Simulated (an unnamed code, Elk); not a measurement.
**How settings move the results for Li**

```xyz
1
Lattice="-1.7500 1.7500 1.7500 1.7500 -1.7500 1.7500 1.7500 1.7500 -1.7500" Properties=species:S:1:pos:R:3 pbc="T T T"
Li    0.0000    0.0000    0.0000
```

The conventional cell has a = 3.500 Å, b = 3.500 Å, c = 3.500 Å, α = 90.00°, β = 90.00°, γ = 90.00°. Li (atom 1) has 8 Li at 3.03 Å as nearest neighbours.

The cell is a measured one (Crystallography Open Database entry 9011628); the temperature and pressure of the measurement aren't taken into account, and nothing was relaxed.

Sphere radii of the base run: Li 1.80 bohr.

Method: DFT, PBE, all-electron APW+lo, Dirac cores, scalar-relativistic bands in Elk 11.2.3 with local patches.

Settings: a Γ-centred 12×12×12 k mesh, Fermi–Dirac smearing of 0.0272 eV, R·Kmax = 8 on the mean sphere radius, lmax = 10, no spin polarisation; the unnamed code's LAPW agrees with Elk's plain run of this crystal in finding no gap (where the two part, Elk's levels and gaps are left out). One setting is then changed at a time.

| smearing | free energy less the base's (meV/atom) | charge in the sphere of Li (e) | loops | basis size at Γ |
| --- | --- | --- | --- | --- |
| Fermi–Dirac 0.0272 eV (base) | 0.0 | 2.107 | 14 | 210 |
| Gaussian 0.0272 eV | 1.2 | 2.107 | 14 | 210 |
| Fermi–Dirac 0.136 eV | -17.4 | 2.107 | 14 | 210 |
| Fermi–Dirac 0.272 eV | -62.1 | 2.107 | 14 | 210 |
| Fermi–Dirac 0.00544 eV | 1.5 | 2.107 | 14 | 210 |

Wall-clock: unnamed code, 4.6 s, on one thread of Arm Neoverse N1 (where recorded). Time covers all that its run computed. Some hosts were shared with other jobs. The unnamed code was a development build.
